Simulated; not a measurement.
# ErBi (Fm-3m): phonons with LDA

Aim: the phonons of ErBi with LDA.

All numbers are computed with an electronic-structure code; they aren't measurements. Logs are shortened: lines on timing, memory, paths and dates and some standing lists are left out, and cuts for length are marked.

## (1) The crystal as given

Symmetry: Fm-3m, No. 225, cubic system. Conventional cell: a = 6.186 Å, b = 6.186 Å, c = 6.186 Å, α = 90.00°, β = 90.00°, γ = 90.00°. Around Bi (site symmetry m-3m) lie 6 Er at 3.09 Å. Around Er (site symmetry m-3m) lie 6 Bi at 3.09 Å.

## (2) Phonons, LDA, collinear spin, ferromagnetic start

File input.yaml:

```yaml
crystal:
  lattice:
    - [0.0, 3.093, 3.093]
    - [3.093, 0.0, 3.093]
    - [3.093, 3.093, 0.0]
  atoms:
    - { symbol: Bi, position: [0.0, 0.0, 0.0] }
    - { symbol: Er, position: [0.5, 0.5, 0.5], spin: 3.0 }
hamiltonian:
  xc: lda
  pseudopotentials: { kind: paw }
magnetization:
  spin_polarized: true
kpoints:
  mp_grid: { grid: [6, 6, 6] }
scf:
  occupations: { method: fermi_dirac, width: 0.05 }
phonons:
  method: dfpt
  qmesh: [2, 2, 2]
  temperatures: { t_max: 1000, t_step: 100 }
  qpath:
    path:
      - [[0.0, 0.0, 0.0], [0.5, 0.0, 0.5], [0.5, 0.25, 0.75], [0.375, 0.375, 0.75], [0.0, 0.0, 0.0], [0.5, 0.5, 0.5], [0.625, 0.25, 0.625], [0.5, 0.25, 0.75], [0.5, 0.5, 0.5], [0.375, 0.375, 0.75]]
      - [[0.625, 0.25, 0.625], [0.5, 0.0, 0.5]]
    npoints: 8
```

Potentials or basis: built-in PAW.

Command:

```bash
$ dft run input.yaml --threads 2 --pin off --max-ram 5632MiB --backend cpu --events-out ev --progress --plain --runs-dir out
```

Log:

```text
Warning: RAYON_NUM_THREADS=2 ignored (pool sized by the plan → 2); use --threads N
Engine: dft, x86_64-unknown-linux-gnu
Pseudopotentials: kind: paw
Pseudopotential: Bi, paw, valence charge 15, recommended cutoff 420 eV (normal), Bi.paw
Pseudopotential: Er, paw, valence charge 22, recommended cutoff 420 eV (normal), Er.paw
Functional definition: SPW92
  exchange = slater_x
  correlation = pw_c
Crystal: 2 atoms, lattice volume = 59.179 Å³
Basis set: ecut = 420 eV, 1139 PW (Γ), exchange–correlation on 60×60×60 points (8 copies of the dense FFT grid, shifted against one another)
Bands: 24, of which v1, the nominal top of the filled ones, is band 19 counted from 1 (18 counted from 0)
Symmetry: 48 space group operations
Space group: Fm-3m (ITA 225), of the structure as read, at distance tolerance 3.9e-5 Å
Magnetic group: BNS 225.116 (UNI 1618), of the structure as read, at distance tolerance 3.9e-5 Å
k-points: 16 of 216
Non-local potential: Bi, projectors of the file, l = 0: 2, l = 1: 2, l = 2: 2, l = 3: 2
Non-local potential: Er, projectors of the file, l = 0: 3, l = 1: 2, l = 2: 2, l = 3: 3
PAW form: soft (Blöchl's): semilocal exchange-correlation on the pseudo side does not see the compensation charge
PAW frozen core: Bi, regenerated for the run's functional, and the local potential with it (the file was generated under x = pbe(κ = 0.804, μ = 0.2195149727645171), c = pbe(β = 0.06672455060314922))
PAW frozen core: Er, regenerated for the run's functional, and the local potential with it (the file was generated under x = pbe(κ = 0.804, μ = 0.2195149727645171), c = pbe(β = 0.06672455060314922))
PAW one-centre angular grid: Bi, 590 points (default); XC on 64 Gauss nodes
PAW one-centre angular grid: Er, 590 points (default); XC on 64 Gauss nodes
Initial density: superposition of atomic densities (chi_scale 0.1, normalization cell, long waves kept (reshape's long-wave potential 0.00 eV rms))
Initial wavefunctions: pseudopotential atomic-orbital guess
Functional: x = slater, c = lda
SCF 1 converged in 16 iterations: F = -23950.030170 eV  dr2 = 8.25e-9
Symmetry: 12 space group operations
k-points: 32 of 216
SCF 2 converged in 17 iterations: F = -23950.051817 eV  dr2 = 2.11e-8
Initial density: read from a saved state, or passed on in memory by an earlier SCF of this step, an earlier step, the calling program or the single point that the run made first
Stability of the state it starts from, as read at its close in the collinear treatment: not read negative (Ritz values of 1 − χ₀K, real part plus size of imaginary part, from 0.45 to 0.83, by its mixing steps under the symmetry group of the SCF that read it); nothing settles its magnetic order
Starting moments: Σ|m| = 3 μB on 1 of 2 sites; this step starts from the density that it was given
[... 31 lines left out ...]
DFPT response loops at q = (0, 0, -0.5) (fractional): mixed as the last ones told, above
NSCF: frozen V_eff on 136 k-points
DFPT response loops at q = (0, -0.5, 0) (fractional): mixed as the last ones told, above
NSCF: frozen V_eff on 224 k-points
DFPT response loops at q = (0, -0.5, -0.5) (fractional): mixed as the last ones told, above
SCF converged after 10 iterations
Magnetization: 2.5977 μB (19.7989 up, 17.2011 down)
Absolute magnetization: 2.5966 μB (∫|ρ↑−ρ↓|, with the PAW one-centre terms)
Spin contamination: 0.0334 ħ² per cell (⟨S²⟩ above its minimum at these occupations)
Per-site moments (μB) at R_I (Å): [(0.025790063759905807, 1.2758625), (2.524260505327006, 1.2758625)]
Free energy (F): -23950.051817 eV
Harris-Foulkes:  -23950.051817 eV  (|F-HF|=1.46e-11)
Internal energy: -23949.972464 eV  (E = F + TS)
E sigma→0 (E₀):  -23950.012141 eV
Entropy (-TS):   -0.079354 eV (-39.677 meV/atom)
Fermi energy:    11.730246 eV
--- Per-component energies (eV) ---
  E_band       = -59.621387
  E_kinetic    = 685.572562
  E_local      = -6125.970192  (includes V_loc(G=0)·N_el)
  E_nonlocal   = 1242.996395
  E_hartree    = 2470.468804
  E_xc         = -344.883870
  E_vxc        = -373.558825  (∫ρ·V_xc dr)
  E_paw        = -17259.509744  (= ΣΔE_a)
  E_vpaw       = -429.598622  (= ΣTr[D̂ρ^β])
  E_aug_tail   = -0.000534  (compensation charges beyond the density's cutoff)
  E_ewald      = -4620.515823
  E_core_change = 1.869938  (= ΣΔE_core)
  E_smearing   = -0.079354  (= −TS)
  E_closure    = -0.000000  (closes the sum)
  Σ components = -23950.051817   (vs F -23950.051817, Δ=0.00e0)
--- Band table (eV; the first three rows and the last of 64) ---
  k-point 0 ↑: bands = ["-37.3179", "-11.4000", "-11.3995", "-11.3995", "-9.8502", "-9.8502", "-9.7895", "-9.7895", "-9.7876", "0.6513", "9.3128", "9.4003", "9.4003", "9.8169", "9.8169", "9.9377", "9.9857", "13.3725", "13.3948", "13.3948", "13.8659", "13.8659", "13.8670", "14.8175"]
  k-point 1 ↑: bands = ["-37.3173", "-11.4290", "-11.4262", "-11.4258", "-9.8194", "-9.8192", "-9.7853", "-9.7849", "-9.7834", "0.9151", "9.3175", "9.3910", "9.4009", "9.7408", "9.8294", "9.9446", "9.9778", "11.0597", "12.1281", "12.1442", "14.1115", "14.3062", "14.3066", "16.3874"]
  k-point 2 ↑: bands = ["-37.3162", "-11.4869", "-11.4761", "-11.4757", "-9.7813", "-9.7792", "-9.7752", "-9.7562", "-9.7557", "1.5366", "8.5830", "9.3806", "9.3891", "9.4028", "9.8751", "9.9575", "9.9640", "9.9809", "11.0208", "11.0339", "14.5139", "15.1316", "15.1317", "17.4957"]
  k-point 31 ↓: bands = ["-36.2923", "-10.8157", "-10.7557", "-10.7464", "-9.7951", "-9.7671", "-9.7613", "-9.7596", "-9.6906", "1.9012", "8.9121", "10.0863", "10.6100", "11.4294", "11.4317", "11.4526", "11.4616", "11.7797", "11.8110", "11.8751", "14.9167", "15.3311", "16.3518", "17.2059"]
--- Phonons (Γ-DFPT): 2 representative perturbations + reference (Σ response iterations 6) ---
  ASR residual: 1.270e-4 → 0.000e0 eV/Å²; symmetrization residual: 3.784e-6 eV/Å²
  ASR residual per site (eV/Å²): 3.15e-5 1.27e-4
  Γ frequencies (cm⁻¹): 0.00 0.00 0.00 121.15 121.15 121.82
--- Phonons (arbitrary-q DFPT): 4 irreducible q on the 2×2×2 mesh ---
  q = [0.0000, 0.0000, 0.0000] (star 1, of the zone-centre solve; hermiticity 1.50e-6, symmetrization 6.05e-13): -0.00 0.00 0.00 121.15 121.15 121.82
  q = [0.0000, 0.0000, -0.5000] (star 3, 4 solved perturbations in 360 linear systems a pass and spin channel, the states on 112 of 216 k-point pairs; hermiticity 9.28e-6, symmetrization 9.73e-13): 81.93 83.02 86.60 89.32 89.93 104.73
  q = [0.0000, -0.5000, 0.0000] (star 1, 2 solved perturbations on 68 of 216 k-point pairs; hermiticity 6.15e-12, symmetrization 1.23e-11): 78.08 78.08 87.05 89.62 89.62 104.38
  q = [0.0000, -0.5000, -0.5000] (star 3, 4 solved perturbations in 360 linear systems a pass and spin channel, the states on 112 of 216 k-point pairs; hermiticity 1.00e-5, symmetrization 1.38e-13): 36.80 36.85 44.08 124.00 124.43 126.33
  sum rule: each row above includes the acoustic sum rule's correction from the zone centre's row sums; it moved no ω² by more than (0.46 cm⁻¹)²
  mesh force constants: q→R imaginary residual 5.26e-17; ASR residual 1.270e-4 → 0.000e0 eV/Å²; symmetrization residual 2.665e-15 eV/Å²
  interpolated dispersion: 82 rows × 6 modes
  density of states and harmonic sums: on the 18×18×18 q-mesh, interpolated from the force constants of a 2×2×2 supercell (no non-analytic term)
  largest difference from the sums on the solved wave vectors: F 1.06e-1 eV, S 1.38e-4 and C_V 3.23e-5 eV/K
  zero-point energy: 0.031331 eV/cell   skipped modes (ω ≤ 0): 3   left out of the sums: 8.57e-5 of the cell's modes: C_V's classical limit lies that fraction below 3 k_B per atom; for a crystal, a wire or a layer, F and S can be off by more, and a phonons.interpolated_qmesh denser along its periods is the remedy for the sampling
```

phdos.tsv:

```text
# omega_inv_cm	omega_thz	g_bin_mean(omega)[modes/inv_cm]
# format = dft-phdos/2
# interpolated_qmesh = 18 18 18
# force_constants_supercell = 2 2 2
# published_state_doubts = stability_check_not_made
# lo_to_splitting: not included (the non-analytic LO-TO correction is not applied to the interpolated dynamical matrix; polar crystals: no LO-TO splitting at GAMMA, and LO and other optical branches, acoustic branches and sound speeds, and with them the density of states and the thermodynamics, can be off between the wave vectors that the force constants were sampled on, most near GAMMA; a larger extent of the force constants narrows that region and is not shown to mend the acoustic slopes)
# g_bin_mean(omega): the modes in a bin one row spacing wide, centred on omega, divided by that spacing. A flat band (one whose frequency is the same at every q-point) is counted whole in the row whose bin holds it (on the edge of two bins, in the lower row). The modes of the run's own cell are the sum of g_bin_mean times the row spacing in inv_cm (a plain sum, not the trapezoid rule); for a one-atom cell on a GAMMA-only q-mesh every row is zero, so that sum is 0, not 3
0.000000	0.000000	2.000471e-8
0.252667	0.007575	5.201225e-7
0.505334	0.015150	1.960462e-6
0.758002	0.022724	4.361027e-6
1.010669	0.030299	7.721819e-6
1.263336	0.037874	1.204284e-5
[... 493 lines left out ...]
126.080953	3.779812	7.946955e-3
126.333620	3.787387	2.555337e-4
```

Run time: 7.1 min. Hardware: 2 threads of AMD EPYC 7R43 (Zen 3), shared host; peak memory 1.2 GiB.

Results:

* Free energy: -23950.0518 eV
* Band gap on the k mesh: none (metal or under the smearing width)
* Net moment: 2.60 μB per cell
* Absolute moment: 2.60 μB per cell
* Site moments: Bi +0.03; Er +2.52 μB

Levels at points of the mesh, in eV from the Fermi level:
Spin up:
```csv
k point,band 17,band 18,band 19,band 20,band 21,band 22,band 23,band 24
"(0.00, 0.00, 0.00)",-1.74,1.64,1.66,1.66,2.14,2.14,2.14,3.09
"(0.00, 0.00, -0.50)",-1.77,-1.75,-1.12,-1.12,3.90,3.96,4.03,4.03
"(0.00, -0.50, 0.00)",-1.74,-1.74,-1.12,-1.12,3.89,3.96,4.03,4.03
"(0.00, -0.50, -0.50)",-1.79,-1.75,-0.02,0.01,0.43,2.99,4.04,4.90
```
Spin down:
| k point | band 14 | band 15 | band 16 | band 17 | band 18 | band 19 | band 20 | band 21 |
| --- | --- | --- | --- | --- | --- | --- | --- | --- |
| (0.00, 0.00, 0.00) | -0.25 | -0.16 | 0.09 | 0.09 | 1.86 | 1.86 | 1.91 | 2.31 |
| (0.00, 0.00, -0.50) | -0.32 | -0.30 | -0.27 | -0.27 | 0.04 | 0.08 | 0.09 | 4.01 |
| (0.00, -0.50, 0.00) | -0.27 | -0.27 | -0.27 | -0.25 | 0.03 | 0.04 | 0.04 | 4.02 |
| (0.00, -0.50, -0.50) | -0.29 | -0.29 | -0.24 | 0.01 | 0.06 | 0.43 | 0.55 | 0.57 |

Caveat: the magnetic or orbital state may not be the lowest; this version of the program is known to err on some quantities of such runs, which are left out of the summary and shouldn't be taken from the log; spin-orbit coupling is left out, which moves the levels of the heavy elements; without U or exact exchange the f levels are misplaced, which can close gaps and shift moments and volumes; the PAW data sets come from PBE, with cores solved anew for the run's functional, which leaves a small shift of forces and pressure. The state reached can hang on the start; a lower one may exist.
